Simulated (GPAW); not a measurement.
# NbTe2 (P-3m1) in GPAW: equation of state with LDA

Aim: the equation of state of NbTe2 with LDA.

Program: GPAW 26.7.0. These are calculated values, not measurements. Logs are shortened: lines on timing, memory, paths and dates and some standing lists are left out, and cuts for length are marked. The log counts tension as positive stress, the text compression.

**1. The structure**

The structure is trigonal, space group P-3m1 (No. 164). The conventional cell has a = 3.720 Å, b = 3.720 Å, c = 7.148 Å, α = 90.00°, β = 90.00°, γ = 120.00°. Te (site symmetry 3m) is surrounded by 3 Nb at 2.81 Å. Nb (site symmetry -3m) is surrounded by 6 Te at 2.81 Å.

Measurements of this composition are mostly on another form, of space group No. 12.

**2. Equation of state, LDA**

Input file run.py:

```python
from ase import Atoms
from ase.eos import EquationOfState
from ase.io import Trajectory
from ase.units import GPa
from gpaw import GPAW, PW

atoms = Atoms(['Te', 'Te', 'Nb'],
              cell=[[3.7204640793, 0.0, 0.0],
                    [-1.8602320396, 3.2220164065, 0.0],
                    [0.0, 0.0, 7.1482664684]],
              scaled_positions=[[0.3333333333, 0.6666666667, 0.25436777],
                                [0.6666666667, 0.3333333333, 0.74563223],
                                [0.0, 0.0, 0.0]],
              pbc=True)

traj = Trajectory('eos.traj', 'w')
volumes, energies = [], []
for x in [0.94, 0.96, 0.98, 1.0, 1.02, 1.04, 1.06]:
    a = atoms.copy()
    a.set_cell(atoms.cell * x**(1 / 3), scale_atoms=True)
    calc = GPAW(mode=PW(600),
                xc='LDA',
                kpts={'size': (7, 7, 3), 'gamma': True},
                occupations={'name': 'fermi-dirac', 'width': 0.05},
                nbands=25,
                convergence={'density': 1e-05, 'energy': 1e-05},
                maxiter=150,
                txt=f'eos-{x:.2f}.txt')
    a.calc = calc
    energies.append(a.get_potential_energy(force_consistent=True))
    volumes.append(a.get_volume())
    p = -a.get_stress()[:3].mean() / GPa
    calc.write(f'eos-{x:.2f}.gpw')
    traj.write(a)
    print(f'{x:.2f} {volumes[-1]:10.4f} A^3 {energies[-1]:14.6f} eV {p:9.3f} GPa', flush=True)

v0, e0, B = EquationOfState(volumes, energies, eos='birchmurnaghan').fit()
print(f'V0 = {v0:.4f} A^3, E0 = {e0:.6f} eV, B0 = {B / GPa:.2f} GPa')
```

Potentials or basis: the program's PAW data sets (release 1.2.1) made for this functional, pw.

Launch:

```bash
> OMP_NUM_THREADS=1 python run.py
```

The program printed:

```text
__  _  _
 | _ |_)|_||  |
 |__||  | ||/\| - 26.7.0

Input parameters:
  mode=PW(ecut=600.0),
  convergence={'density': 1e-05, 'energy': 1e-05},
  kpts=MonkhorstPack(size=(7, 7, 3), gamma=True),
  maxiter=150,
  nbands=25,
  occupations=Occupations(name='fermi-dirac', width=0.05),
  xc=XC(name='LDA')

Diagonalizing LCAO Hamiltonian
Converting LCAO to pw mode

            Te

        Te

       Nb

Atoms  # Å, Bohr magnetons
|   | symbol |         x |        y |        z |    initial magnetic moments |
|---|--------|-----------|----------|----------|-----------------------------|
| 0 |     Te | -0.000000 | 2.104162 | 1.781170 | ( 0.0000,  0.0000,  0.0000) |
| 1 |     Te |  1.822257 | 1.052081 | 5.221172 | ( 0.0000,  0.0000,  0.0000) |
| 2 |     Nb |  0.000000 | 0.000000 | 0.000000 | ( 0.0000,  0.0000,  0.0000) |

Unit cell  # Å
| periodic |         x |        y |        z |  lengths |     angles |
|----------|-----------|----------|----------|----------|------------|
|      yes |  3.644515 | 0.000000 | 0.000000 | 3.644515 |  90.000000 |
|      yes | -1.822257 | 3.156243 | 0.000000 | 3.644515 |  90.000000 |
|      yes |  0.000000 | 0.000000 | 7.002343 | 7.002343 | 120.000000 |

Number of symmetries: 12
Symmetry operations  # r_c * U_cc + t_c -> r_c
|    | kind |            matrix            |
|----|------|------------------------------|
|  0 |  σ   |  1, 1, 0,  0,-1, 0,  0, 0, 1 |
|  1 |  S6  |  1, 1, 0, -1, 0, 0,  0, 0,-1 |
|  2 |  E   |  1, 0, 0,  0, 1, 0,  0, 0, 1 |
|  3 |  C2  |  1, 0, 0, -1,-1, 0,  0, 0,-1 |
|  4 |  C2  |  0, 1, 0,  1, 0, 0,  0, 0,-1 |
|  5 |  C3  |  0, 1, 0, -1,-1, 0,  0, 0, 1 |
|  6 |  S6  |  0,-1, 0,  1, 1, 0,  0, 0,-1 |
|  7 |  σ   |  0,-1, 0, -1, 0, 0,  0, 0, 1 |
|  8 |  σ   | -1, 0, 0,  1, 1, 0,  0, 0, 1 |
|  9 |  i   | -1, 0, 0,  0,-1, 0,  0, 0,-1 |
| 10 |  C3  | -1,-1, 0,  1, 0, 0,  0, 0, 1 |
| 11 |  C2  | -1,-1, 0,  0, 1, 0,  0, 0,-1 |

BZ-sampling:
  Number of BZ points: 147
  Number of IBZ points: 20

  Monkhorst-Pack size: [7, 7, 3]
  Monkhorst-Pack shift: [0, 0, 0]

K-points  # in reciprocal-cell coordinates
|     |                                coordinates |     weight |
|-----|--------------------------------------------|------------|
|   0 | (  0.00000000,   0.00000000,   0.00000000) | 0.00680272 |
|   1 | (  0.00000000,   0.00000000,   0.33333333) | 0.01360544 |
|   2 | (  0.14285714,   0.00000000,  -0.33333333) | 0.04081633 |
|   3 | (  0.14285714,   0.00000000,   0.00000000) | 0.04081633 |
|   4 | (  0.14285714,   0.00000000,   0.33333333) | 0.04081633 |
|   5 | (  0.28571429,  -0.14285714,   0.00000000) | 0.04081633 |
|   6 | (  0.28571429,  -0.14285714,   0.33333333) | 0.08163265 |
|   7 | (  0.28571429,   0.00000000,  -0.33333333) | 0.04081633 |
|   8 | (  0.28571429,   0.00000000,   0.00000000) | 0.04081633 |
|   9 | (  0.28571429,   0.00000000,   0.33333333) | 0.04081633 |
| ... |                                            |            |
|  19 | (  0.42857143,   0.42857143,   0.33333333) | 0.08163265 |

Plane wave coefficients: 2716
Cutoff: 600.0 eV

Spin-components: 1 (collinear spins)
Bands:           25
Projectors:      16
Spin-degeneracy: 2
Datatype:        complex128

Parallelization:
  kpt:    1
  domain: 1
  band:   1

Density:
  Valence electrons: 25.0
  Components: 1
  Grid points: [21 21 40]
  Charge: 0.0  # |e|

Potential:
  Grid points: [21 21 40]

species:
  Te:
    name:    Tellurium
    Z:       52.0
    valence: 6
    core:    46
    charge:  0.0  # [|e|]
    compensation charges:
      type: gauss
      rc: 0.36  # [Å]
      lmax: 2
    cutoffs:
      filter: 2.09  # [Å]
      core: 3.17  # [Å]
    projectors
    | kind |    occ | energy [eV] | rcut [Å] |
    |------|--------|-------------|----------|
    |   5s |  2.000 |     -15.337 |    1.180 |
    |   5p |  4.000 |      -6.113 |    1.196 |
    |    s |        |      11.875 |    1.180 |
    |    p |        |      21.098 |    1.196 |
    |    d |        |       0.000 |    1.238 |

    Using partial waves for Te as LCAO basis

  Nb:
    name:    Niobium
    Z:       41.0
    valence: 13
    core:    28
    charge:  0.0  # [|e|]
    compensation charges:
      type: gauss
      rc: 0.40  # [Å]
      lmax: 2
    cutoffs:
      filter: 2.35  # [Å]
      core: 1.51  # [Å]
    projectors
    | kind |    occ | energy [eV] | rcut [Å] |
    |------|--------|-------------|----------|
    |   4s |  2.000 |     -58.430 |    1.323 |
    |   5s |  1.000 |      -4.193 |    1.323 |
    |   4p |  6.000 |     -34.616 |    1.323 |
    |   5p |  0.000 |      -1.221 |    1.323 |
    |   4d |  4.000 |      -3.208 |    1.244 |
    |    d |        |      24.003 |    1.244 |

    Using partial waves for Nb as LCAO basis

Reference energy: -473070.522345  # eV

eigensolver:
  PPCG
  Converge bands: occupied
  niter=2

density mixing:
  MSR1-Mixer
  Pratt-step length: 0.05
  Maximum mixing coefficient: 0.75
  Old densities: 10
  SVD Regularization: 0.005
  Good broyden scale: 1.0
  Trust region scale: 1.0
  Backstep threshold: 4.0
  History deletion threshold: 6.0
  Fourier metric: weight=20.0, sigma=0.015

occupation numbers:
  Fermi-Dirac:
    width: 0.0500  # eV

poisson solver:
  ecut: 4800.0  # eV

xc functional:
  name: None

convergence criteria:
[... 6 lines left out ...]
|iter     | |      energy | eigst |  dens |
|---------|-|-------------|-------|-------|
|iter:   1| |  -21.360068 | +0.05 |       |
|iter:   2| |  -21.128255 | -2.04 | -1.06 |
|iter:   3| |  -20.587900 | -1.67 | -1.11 |
|iter:   4| |  -20.531983 | -2.35 | -1.48 |
|iter:   5| |  -20.534895 | -3.40 | -1.85 |
|iter:   6| |  -20.525775 | -3.67 | -1.99 |
|iter:   7| |  -20.525704 | -5.26 | -2.90 |
|iter:   8| |  -20.525707c| -6.30 | -3.49 |
|iter:   9| |  -20.525705c| -7.93c| -4.22 |
|iter:  10| |  -20.525706c| -8.40c| -4.95 |
|iter:  11| |  -20.525706c| -9.01c| -5.64c|

Converged in 11 steps
Energy contributions relative to reference atoms: (reference = -473070.522345)

Energy contributions:
  Kinetic:          21.359269
  Coulomb:         -24.838645
  Zero:              0.131421
  External:          0.000000
  Xc:              -17.168352
  Entropy:          -0.018798
  Spinorbit:         0.000000
  ----------------------------
  Free energy:     -20.535105
  Extrapolated:    -20.525706

dipole moment: (-6.670516, -11.553673, -25.632623)  # |e|*Ang

Fermi level: 7.355
Eigenvalues  # (at kpt = [0.000, 0.000, 0.000])
| band index |      eig [eV] | occ [0-2] |
|------------|---------------|-----------|
|          0 |       -47.846 |     2.000 |
|        ... |               |           |
|          5 |        -4.257 |     2.000 |
|          6 |         1.668 |     2.000 |
|          7 |         5.026 |     2.000 |
|          8 |         5.026 |     2.000 |
|          9 |         6.725 |     2.000 |
|         10 |         6.780 |     2.000 |
[... 8 lines left out ...]
|         19 |        15.634 |     0.000 |
|         20 |        15.634 |     0.000 |
|        ... |               |           |
|         24 |        18.640 |     0.000 |

No gap
No difference between direct/indirect transitions

Stress tensor  # eV/Ang^3
|         x |         y |         z |
|-----------|-----------|-----------|
|  0.011405 | -0.000000 |  0.000000 |
| -0.000000 |  0.011405 | -0.000000 |
|  0.000000 | -0.000000 | -0.000860 |

# Writing to eos-0.94.gpw (mode='')
```

stdout:

```text
0.94    80.5478 A^3     -20.535105 eV    -1.172 GPa
0.96    82.2615 A^3     -20.513655 eV    -2.862 GPa
0.98    83.9753 A^3     -20.475115 eV    -4.368 GPa
1.00    85.6891 A^3     -20.421362 eV    -5.709 GPa
1.02    87.4029 A^3     -20.354059 eV    -6.903 GPa
1.04    89.1167 A^3     -20.274703 eV    -7.964 GPa
1.06    90.8304 A^3     -20.184642 eV    -8.906 GPa
<dir> UserWarning: The minimum volume of your fit is not in your volumes.  You may not have a minimum in your dataset!
  warnings.warn(
V0 = 79.4953 A^3, E0 = -20.538899 eV, B0 = 89.39 GPa
```

It took 2.5 min on 1 thread of Intel Xeon Platinum 8488C (Sapphire Rapids), shared host; peak memory 0.27 GiB.

What came out:

```yaml
Equilibrium_volume: "26.50 Å³/atom (rough: see the caveat)"
Bulk_modulus_at_fixed_shape_and_positions: 89 GPa (rough)
```

Energy against volume, from the lowest point:
| volume (Å³/atom) | energy (meV/atom) |
| --- | --- |
| 26.849 | 0.00 |
| 27.421 | 7.15 |
| 27.992 | 20.00 |
| 28.563 | 37.91 |
| 29.134 | 60.35 |
| 29.706 | 86.80 |
| 30.277 | 116.82 |

Caveat: the minimum lies near or beyond the end of the volumes run; the cell was scaled at fixed shape and fractional positions, which overstates the stiffness of a crystal with free parameters, most of all of layers and chains.
